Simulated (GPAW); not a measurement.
# TiSi2 (Fddd) in GPAW: settings compared

One crystal, TiSi2, is run at these levels: RPBE, revPBE; tasks: relaxation of cell and atoms.

All numbers are computed with GPAW 26.7.0; they aren't measurements. Logs are shortened: lines on timing, memory, paths and dates and some standing lists are left out, and cuts for length are marked. The log counts tension as positive stress, the text compression.

## (1) The crystal as given

Symmetry: Fddd, No. 70, orthorhombic system. The conventional cell has a = 4.779 Å, b = 8.235 Å, c = 8.526 Å, α = 90.00°, β = 90.00°, γ = 90.00°. Around Ti (site symmetry 222) lie 10 Si at 2.55 to 2.78 Å. Si (site symmetry 2) is surrounded by 5 Si at 2.52 to 2.79 Å and 5 Ti at 2.55 to 2.78 Å.

The cell is a database's computed one.

## (2) Relaxation of cell and atoms, RPBE

The input, run.py:

```python
from ase.filters import FrechetCellFilter
from ase.io import read, write
from ase.optimize import BFGS
from gpaw import GPAW, PW

atoms = read('POSCAR')

calc = GPAW(mode=PW(600),
            xc='RPBE',
            kpts={'size': (5, 5, 5), 'gamma': True},
            occupations={'name': 'fermi-dirac', 'width': 0.05},
            nbands=38,
            convergence={'density': 1e-05, 'forces': 0.0001},
            maxiter=150,
            txt='gpaw.txt')
atoms.calc = calc
opt = BFGS(FrechetCellFilter(atoms), trajectory='relax.traj', logfile='-')
done = opt.run(fmax=0.02, steps=60)
calc.write('gs.gpw')
write('result.traj', atoms)
print('Converged:', done)
print('Cell:', atoms.cell.cellpar().round(4))
print('Volume:', round(atoms.get_volume(), 4))
print(atoms.get_scaled_positions().round(5))
```

The input, POSCAR:

```
TiSi2
1.0
    0.0000000000      4.1175163063      4.2628978354
    2.3895119538      0.0000000000      4.2628978354
    2.3895119538      4.1175163063      0.0000000000
Ti Si
2 4
Direct
    0.7500000000      0.7500000000      0.7500000000
    0.5000000000      0.5000000000      0.5000000000
    0.4125656100      0.0874343900      0.4125656100
    0.0874343900      0.4125656100      0.0874343900
    0.1625656100      0.8374343900      0.1625656100
    0.8374343900      0.1625656100      0.8374343900
```

Potentials or basis: the program's PAW data sets (release 1.2.1) made for this functional, pw.

Run with:

```sh
OMP_NUM_THREADS=1 python run.py
```

gpaw.txt:

```text
__  _  _
 | _ |_)|_||  |
 |__||  | ||/\| - 26.7.0

Input parameters:
  mode=PW(ecut=600.0),
  convergence={'density': 1e-05, 'forces': 0.0001},
  kpts=MonkhorstPack(size=(5, 5, 5), gamma=True),
  maxiter=150,
  nbands=38,
  occupations=Occupations(name='fermi-dirac', width=0.05),
  xc=XC(name='RPBE')

Diagonalizing LCAO Hamiltonian
Converting LCAO to pw mode

                Ti

              Si

            Ti
           Si

         Si
       Si

Atoms  # Å, Bohr magnetons
|   | symbol |        x |        y |        z |    initial magnetic moments |
|---|--------|----------|----------|----------|-----------------------------|
| 0 |     Ti | 3.584268 | 6.176274 | 6.394347 | ( 0.0000,  0.0000,  0.0000) |
| 1 |     Ti | 2.389512 | 4.117516 | 4.262898 | ( 0.0000,  0.0000,  0.0000) |
| 2 |     Si | 1.194756 | 3.397491 | 2.131449 | ( 0.0000,  0.0000,  0.0000) |
| 3 |     Si | 1.194756 | 0.720025 | 2.131449 | ( 0.0000,  0.0000,  0.0000) |
| 4 |     Si | 2.389512 | 1.338733 | 4.262898 | ( 0.0000,  0.0000,  0.0000) |
| 5 |     Si | 2.389512 | 6.896300 | 4.262898 | ( 0.0000,  0.0000,  0.0000) |
[... 456 lines left out ...]
No gap
No difference between direct/indirect transitions

Stress tensor  # eV/Ang^3
|         x |         y |         z |
|-----------|-----------|-----------|
| -0.025776 | -0.000000 | -0.000000 |
| -0.000000 | -0.020315 |  0.000000 |
| -0.000000 |  0.000000 | -0.039158 |

Forces  # eV/Ang
|        x |        y |       z |
|----------|----------|---------|
|  0.00000 |  0.00000 | 0.00000 |  # Ti   0
| -0.00000 | -0.00000 | 0.00000 |  # Ti   1
| -0.00000 | -0.04799 | 0.00000 |  # Si   2
|  0.00000 |  0.04799 | 0.00000 |  # Si   3
|  0.00000 | -0.04798 | 0.00000 |  # Si   4
| -0.00000 |  0.04798 | 0.00000 |  # Si   5

Interpolating wave functions to new cell

                Ti

              Si

            Ti
           Si

         Si
       Si
[... 199 lines left out ...]
|         13 |         5.779 |     2.000 |
|         14 |         5.803 |     2.000 |
|         15 |         6.962 |     2.000 |
|         16 |         7.237 |     2.000 |
|         17 |         7.418 |     2.000 |
|         18 |         7.705 |     2.000 |
[... 8 lines left out ...]
|         27 |        13.112 |     0.000 |
|         28 |        13.127 |     0.000 |
|        ... |               |           |
|         37 |        20.389 |     0.000 |

No gap
No difference between direct/indirect transitions

Stress tensor  # eV/Ang^3
|        x |         y |         z |
|----------|-----------|-----------|
| 0.000639 |  0.000000 |  0.000000 |
| 0.000000 | -0.002843 |  0.000000 |
| 0.000000 |  0.000000 | -0.001080 |

Forces  # eV/Ang
|        x |        y |       z |
|----------|----------|---------|
|  0.00000 |  0.00000 | 0.00000 |  # Ti   0
| -0.00000 | -0.00000 | 0.00000 |  # Ti   1
|  0.00000 | -0.03114 | 0.00000 |  # Si   2
| -0.00000 |  0.03114 | 0.00000 |  # Si   3
|  0.00000 | -0.03115 | 0.00000 |  # Si   4
| -0.00000 |  0.03115 | 0.00000 |  # Si   5

Interpolating wave functions to new cell

                Ti

              Si

            Ti
           Si

         Si
       Si

Atoms  # Å, Bohr magnetons
|   | symbol |        x |        y |        z |    initial magnetic moments |
|---|--------|----------|----------|----------|-----------------------------|
| 0 |     Ti | 3.620170 | 6.225641 | 6.492348 | ( 0.0000,  0.0000,  0.0000) |
| 1 |     Ti | 2.413447 | 4.150428 | 4.328232 | ( 0.0000,  0.0000,  0.0000) |
| 2 |     Si | 1.206723 | 3.416201 | 2.164116 | ( 0.0000,  0.0000,  0.0000) |
| 3 |     Si | 1.206723 | 0.734226 | 2.164116 | ( 0.0000,  0.0000,  0.0000) |
| 4 |     Si | 2.413447 | 1.340989 | 4.328232 | ( 0.0000,  0.0000,  0.0000) |
| 5 |     Si | 2.413447 | 6.959866 | 4.328232 | ( 0.0000,  0.0000,  0.0000) |

Unit cell  # Å
| periodic |        x |         y |         z |  lengths |    angles |
|----------|----------|-----------|-----------|----------|-----------|
|      yes | 0.000000 |  4.150428 |  4.328232 | 5.996636 | 75.829252 |
|      yes | 2.413447 | -0.000000 |  4.328232 | 4.955635 | 53.250159 |
|      yes | 2.413447 |  4.150428 | -0.000000 | 4.801122 | 50.920589 |

Number of symmetries: 4
Symmetry operations  # r_c * U_cc + t_c -> r_c
|   | kind |            matrix            |
|---|------|------------------------------|
| 0 |  E   |  1, 0, 0,  0, 1, 0,  0, 0, 1 |
| 1 |  C2  |  0, 1,-1,  1, 0,-1,  0, 0,-1 |
| 2 |  C2  |  0,-1, 1,  0,-1, 0,  1,-1, 0 |
| 3 |  C2  | -1, 0, 0, -1, 0, 1, -1, 1, 0 |

BZ-sampling:
  Number of BZ points: 125
  Number of IBZ points: 27

  Monkhorst-Pack size: [5, 5, 5]
  Monkhorst-Pack shift: [0, 0, 0]
[... 461 lines left out ...]
Atoms  # Å, Bohr magnetons
|   | symbol |        x |        y |        z |    initial magnetic moments |
|---|--------|----------|----------|----------|-----------------------------|
| 0 |     Ti | 3.620026 | 6.230989 | 6.495720 | ( 0.0000,  0.0000,  0.0000) |
| 1 |     Ti | 2.413351 | 4.153992 | 4.330480 | ( 0.0000,  0.0000,  0.0000) |
| 2 |     Si | 1.206675 | 3.415685 | 2.165240 | ( 0.0000,  0.0000,  0.0000) |
| 3 |     Si | 1.206675 | 0.738307 | 2.165240 | ( 0.0000,  0.0000,  0.0000) |
| 4 |     Si | 2.413351 | 1.338689 | 4.330480 | ( 0.0000,  0.0000,  0.0000) |
| 5 |     Si | 2.413351 | 6.969296 | 4.330480 | ( 0.0000,  0.0000,  0.0000) |

Unit cell  # Å
| periodic |         x |        y |         z |  lengths |    angles |
|----------|-----------|----------|-----------|----------|-----------|
|      yes | -0.000000 | 4.153992 |  4.330480 | 6.000726 | 75.845130 |
|      yes |  2.413351 | 0.000000 |  4.330480 | 4.957552 | 53.232888 |
|      yes |  2.413351 | 4.153992 | -0.000000 | 4.804156 | 50.921983 |

Number of symmetries: 4
Symmetry operations  # r_c * U_cc + t_c -> r_c
|   | kind |            matrix            |
|---|------|------------------------------|
| 0 |  E   |  1, 0, 0,  0, 1, 0,  0, 0, 1 |
| 1 |  C2  |  0, 1,-1,  1, 0,-1,  0, 0,-1 |
| 2 |  C2  |  0,-1, 1,  0,-1, 0,  1,-1, 0 |
| 3 |  C2  | -1, 0, 0, -1, 0, 1, -1, 1, 0 |

BZ-sampling:
  Number of BZ points: 125
  Number of IBZ points: 27

  Monkhorst-Pack size: [5, 5, 5]
  Monkhorst-Pack shift: [0, 0, 0]
[... 164 lines left out ...]
|         13 |         5.758 |     2.000 |
|         14 |         5.789 |     2.000 |
|         15 |         6.945 |     2.000 |
|         16 |         7.205 |     2.000 |
|         17 |         7.378 |     2.000 |
|         18 |         7.673 |     2.000 |
[... 8 lines left out ...]
|         27 |        13.071 |     0.000 |
|         28 |        13.075 |     0.000 |
|        ... |               |           |
|         37 |        20.322 |     0.000 |

No gap
No difference between direct/indirect transitions

Stress tensor  # eV/Ang^3
|        x |         y |         z |
|----------|-----------|-----------|
| 0.002262 |  0.000000 |  0.000000 |
| 0.000000 | -0.000508 | -0.000000 |
| 0.000000 | -0.000000 |  0.001423 |

Forces  # eV/Ang
|        x |        y |        z |
|----------|----------|----------|
| -0.00000 |  0.00000 |  0.00000 |  # Ti   0
|  0.00000 |  0.00000 |  0.00000 |  # Ti   1
|  0.00000 | -0.00991 |  0.00000 |  # Si   2
| -0.00000 |  0.00991 | -0.00000 |  # Si   3
| -0.00000 | -0.00991 |  0.00000 |  # Si   4
|  0.00000 |  0.00991 |  0.00000 |  # Si   5

Interpolating wave functions to new cell

                Ti

              Si
[... 7 lines left out ...]
Atoms  # Å, Bohr magnetons
|   | symbol |        x |        y |        z |    initial magnetic moments |
|---|--------|----------|----------|----------|-----------------------------|
| 0 |     Ti | 3.618667 | 6.232924 | 6.494748 | ( 0.0000,  0.0000,  0.0000) |
| 1 |     Ti | 2.412445 | 4.155283 | 4.329832 | ( 0.0000,  0.0000,  0.0000) |
| 2 |     Si | 1.206222 | 3.414823 | 2.164916 | ( 0.0000,  0.0000,  0.0000) |
| 3 |     Si | 1.206222 | 0.740460 | 2.164916 | ( 0.0000,  0.0000,  0.0000) |
| 4 |     Si | 2.412445 | 1.337181 | 4.329832 | ( 0.0000,  0.0000,  0.0000) |
| 5 |     Si | 2.412445 | 6.973384 | 4.329832 | ( 0.0000,  0.0000,  0.0000) |

Unit cell  # Å
| periodic |        x |        y |         z |  lengths |    angles |
|----------|----------|----------|-----------|----------|-----------|
|      yes | 0.000000 | 4.155283 |  4.329832 | 6.001152 | 75.855029 |
|      yes | 2.412445 | 0.000000 |  4.329832 | 4.956545 | 53.215213 |
|      yes | 2.412445 | 4.155283 | -0.000000 | 4.804817 | 50.929758 |

Number of symmetries: 4
Symmetry operations  # r_c * U_cc + t_c -> r_c
|   | kind |            matrix            |
|---|------|------------------------------|
| 0 |  E   |  1, 0, 0,  0, 1, 0,  0, 0, 1 |
| 1 |  C2  |  0, 1,-1,  1, 0,-1,  0, 0,-1 |
| 2 |  C2  |  0,-1, 1,  0,-1, 0,  1,-1, 0 |
| 3 |  C2  | -1, 0, 0, -1, 0, 1, -1, 1, 0 |

BZ-sampling:
  Number of BZ points: 125
  Number of IBZ points: 27

  Monkhorst-Pack size: [5, 5, 5]
  Monkhorst-Pack shift: [0, 0, 0]
[... 215 lines left out ...]
Atoms  # Å, Bohr magnetons
|   | symbol |        x |        y |        z |    initial magnetic moments |
|---|--------|----------|----------|----------|-----------------------------|
| 0 |     Ti | 3.617484 | 6.233081 | 6.492999 | ( 0.0000,  0.0000,  0.0000) |
| 1 |     Ti | 2.411656 | 4.155388 | 4.328666 | ( 0.0000,  0.0000,  0.0000) |
| 2 |     Si | 1.205828 | 3.414323 | 2.164333 | ( 0.0000,  0.0000,  0.0000) |
| 3 |     Si | 1.205828 | 0.741065 | 2.164333 | ( 0.0000,  0.0000,  0.0000) |
| 4 |     Si | 2.411656 | 1.336628 | 4.328666 | ( 0.0000,  0.0000,  0.0000) |
| 5 |     Si | 2.411656 | 6.974147 | 4.328666 | ( 0.0000,  0.0000,  0.0000) |

Unit cell  # Å
| periodic |        x |        y |         z |  lengths |    angles |
|----------|----------|----------|-----------|----------|-----------|
|      yes | 0.000000 | 4.155388 |  4.328666 | 6.000383 | 75.859468 |
|      yes | 2.411656 | 0.000000 |  4.328666 | 4.955142 | 53.204840 |
|      yes | 2.411656 | 4.155388 | -0.000000 | 4.804511 | 50.935692 |

Number of symmetries: 4
Symmetry operations  # r_c * U_cc + t_c -> r_c
|   | kind |            matrix            |
|---|------|------------------------------|
| 0 |  E   |  1, 0, 0,  0, 1, 0,  0, 0, 1 |
| 1 |  C2  |  0, 1,-1,  1, 0,-1,  0, 0,-1 |
| 2 |  C2  |  0,-1, 1,  0,-1, 0,  1,-1, 0 |
| 3 |  C2  | -1, 0, 0, -1, 0, 1, -1, 1, 0 |

BZ-sampling:
  Number of BZ points: 125
  Number of IBZ points: 27

  Monkhorst-Pack size: [5, 5, 5]
  Monkhorst-Pack shift: [0, 0, 0]
[... 119 lines left out ...]
convergence criteria:
- Maximum integral of absolute [dens]ity change: 1e-05 electrons / valence electron
- Maximum change in the atomic [forces] across last 2 cycles: 0.0001 eV/Ang OR
Maximum error relative to the maximum force is below inf
- Maximum [total energy] change in last 3 cyles: 0.0005 eV / valence electron
- Maximum integral of absolute [eigenst]ate change: 4e-08 eV^2 / valence electron
maximum number of iterations: 150

SCF iterations
|iter     | |      energy | eigst |  dens |force |
|---------|-|-------------|-------|-------|------|
|iter:   1| |  -36.008793 | -3.97 |       |      |
|iter:   2| |  -36.008750 | -6.26 | -3.16 |      |
|iter:   3| |  -36.008664c| -5.89 | -3.23 |      |
|iter:   4| |  -36.008658c| -6.75 | -3.63 |      |
|iter:   5| |  -36.008653c| -7.26 | -3.98 |      |
|iter:   6| |  -36.008653c| -7.50c| -4.50 |      |
|iter:   7| |  -36.008653c| -7.66c| -5.02c|      |
|iter:   8| |  -36.008653c| -8.15c| -4.91 |      |
|iter:   9| |  -36.008653c| -8.75c| -5.52c|-3.84 |
|iter:  10| |  -36.008653c| -9.37c| -6.25c|-4.84c|

Converged in 10 steps
Energy contributions relative to reference atoms: (reference = -78016.531378)

Energy contributions:
  Kinetic:          32.725259
  Coulomb:         -26.695031
  Zero:             -0.056708
  External:          0.000000
  Xc:              -41.971662
  Entropy:          -0.021022
  Spinorbit:         0.000000
  ----------------------------
  Free energy:     -36.019164
  Extrapolated:    -36.008653

dipole moment: (-4.900225, -8.443299, -8.795382)  # |e|*Ang
[... 29 lines left out ...]
Stress tensor  # eV/Ang^3
|         x |         y |         z |
|-----------|-----------|-----------|
|  0.000919 | -0.000000 |  0.000000 |
| -0.000000 | -0.000262 |  0.000000 |
|  0.000000 |  0.000000 | -0.000101 |

Forces  # eV/Ang
|        x |        y |        z |
|----------|----------|----------|
|  0.00000 |  0.00000 | -0.00000 |  # Ti   0
|  0.00000 |  0.00000 |  0.00000 |  # Ti   1
|  0.00000 |  0.00467 | -0.00000 |  # Si   2
| -0.00000 | -0.00467 |  0.00000 |  # Si   3
|  0.00000 |  0.00467 | -0.00000 |  # Si   4
| -0.00000 | -0.00467 |  0.00000 |  # Si   5

# Writing to gs.gpw (mode='')
```

Run time: 13 min. Hardware: 1 thread of Arm Neoverse V1, shared host; peak memory 0.34 GiB.

Results:

* Free energy: -36.0192 eV
* Relaxed volume: 14.46 Å³/atom
* Relaxed cell: a = 6.000 Å, b = 4.955 Å, c = 4.805 Å, α = 75.86°, β = 53.20°, γ = 50.94°
* Space group after relaxing (to 0.05 Å): Fddd (No. 70)
* Energy gained by relaxing: 9.2 meV/atom
* Ionic steps: 8
* Pressure after relaxing: 0.0 GPa
* Largest force after relaxing: 0.005 eV/Å
* Band gap on the k mesh: none (metal or under the smearing width)

Forces in eV/Å, atoms in the order of the input:
```
Ti   0.000  0.000  0.000
Ti   0.000  0.000  0.000
Si   0.000  0.005  0.000
Si   0.000 -0.005  0.000
Si   0.000  0.005  0.000
Si   0.000 -0.005  0.000
```

Stress tensor (GPa, compression positive):
```
-0.15  0.00  0.00
 0.00  0.04  0.00
 0.00  0.00  0.02
```

The path:
| step | energy change (eV) | largest force (eV/Å) | pressure (GPa) | volume (Å³) |
| --- | --- | --- | --- | --- |
| 1 | 0.0000 | 0.0500 | 5.07 | 83.88 |
| 2 | -0.0093 | 0.0480 | 4.55 | 84.15 |
| 3 | -0.0537 | 0.0311 | 0.18 | 86.59 |
| 4 | -0.0541 | 0.0280 | -0.01 | 86.71 |
| 5 | -0.0543 | 0.0232 | -0.09 | 86.77 |
| 6 | -0.0548 | 0.0099 | -0.17 | 86.83 |
| 7 | -0.0550 | 0.0010 | -0.12 | 86.81 |
| 8 | -0.0549 | 0.0047 | -0.03 | 86.76 |

Final structure:
```xyz
6
Lattice="0.0000 4.1554 4.3287 2.4117 0.0000 4.3287 2.4117 4.1554 0.0000" Properties=species:S:1:pos:R:3 pbc="T T T"
Ti    3.6175    6.2331    6.4930
Ti    2.4117    4.1554    4.3287
Si    1.2058    3.4143    2.1643
Si    1.2058    0.7411    2.1643
Si    2.4117    1.3366    4.3287
Si    2.4117    6.9741    4.3287
```

Levels at points of the mesh, in eV from the Fermi level:
| k point | band 18 | band 19 | band 20 | band 21 | band 22 | band 23 |
| --- | --- | --- | --- | --- | --- | --- |
| (0.00, 0.00, 0.00) | -2.01 | -1.71 | -1.21 | -0.82 | 2.08 | 3.08 |

Caveat: the real-space grid changes only in steps as the cell moves.

[end of part 1 of 2]
